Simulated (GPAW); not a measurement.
Crystal: CaS (Oldhamite).

```xyz
2
Lattice="4.0206 0.0000 0.0000 2.0103 3.4819 0.0000 2.0103 1.1606 3.2828" Properties=species:S:1:pos:R:3 pbc="T T T"
Ca    0.0000    0.0000    0.0000
S     4.0206    2.3213    1.6414
```

The cell isn't the ideal one: the cell as VASP's run set it.

Base run:

* Program: GPAW 26.7.0
* Functional: LDA
* Potentials or basis: the program's PAW data sets (release 1.2.1) made for this functional
* Cutoff: 600 eV
* Basis: pw
* k mesh: 8 × 8 × 8
* Occupations: gaussian, width 0.02 eV
* Spin: no spin polarisation

Its results: band gap on the k mesh 2.16 eV, indirect (least direct gap 2.99 eV); pressure -3.6 GPa.

Problem. The run is repeated on the same cell with these changes: functional from LDA to RPBE. What comes out?

Solution. Band gap on the k mesh 2.50 eV, indirect (least direct gap 3.30 eV); pressure 3.3 GPa.

RPBE binds less tightly than LDA, so the same cell stands under more pressure.

A k mesh can miss the band edges.

Wall-clock times with 2 atoms in the input: LDA single point, 17 s; RPBE single point, 22 s. They ran on one thread of AMD EPYC 7R43 (Zen 3). The times give a sense of scale, and aren't a controlled comparison. The hosts were shared, so the times are rough.
